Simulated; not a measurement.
The system is NbAs2.

```
Nb As
1.0
     4.68400   -1.69800    0.00000
     4.68400    1.69800    0.00000
    -3.83093    0.00000    6.79326
Nb As
2 4
Direct
  0.84260 0.84260 0.80350
  0.15740 0.15740 0.19650
  0.14000 0.14000 0.52800
  0.86000 0.86000 0.47200
  0.59410 0.59410 0.89160
  0.40590 0.40590 0.10840
```

Base run:

```yaml
Program: an electronic-structure code
Functional: PBEsol
Potentials_or_basis: built-in PAW
Cutoff: "420 eV (not typed: the program's choice for these potentials)"
k_mesh: 9 × 9 × 4
Occupations: fermi-dirac, width 0.05 eV
Spin: no spin polarisation
Hubbard_terms: Nb d U = 1 eV
```

Its results: band gap on the k mesh none (metal or under the smearing width); pressure -2.1 GPa; largest force 0.184 eV/Å.

Task: After a change of settings the same cell gave: band gap on the k mesh none (metal or under the smearing width); pressure -1.2 GPa; largest force 0.167 eV/Å. Which change was it?
A. hubbard terms from Nb d U = 1 eV to none; hubbard projectors from ortho-atomic (the default) to none
B. hubbard terms from Nb d U = 1 eV to Nb d U = 6 eV
C. hubbard terms from Nb d U = 1 eV to Nb d U = 4 eV

Result: C.

Caveats: U without spin polarisation on a metal has little footing; the PAW data sets come from PBE, with cores solved anew for the run's functional, which leaves a small shift of forces and pressure; the U is typed as a test and isn't derived for this compound; the density of states is complete only up to the lowest level of the last band computed.

Run times: 8 timed runs behind this (inputs of 6 atoms) needed 18 to 26 s of wall time each (median 22 s), on 2 threads of AMD EPYC 9R45 (Zen 5). Launch command: `dft run input.yaml --threads 2 --pin off --max-ram 5632MiB --backend cpu --events-out ev --progress --plain --runs-dir out`. The hosts were shared, so the times are rough. The program was a development build.
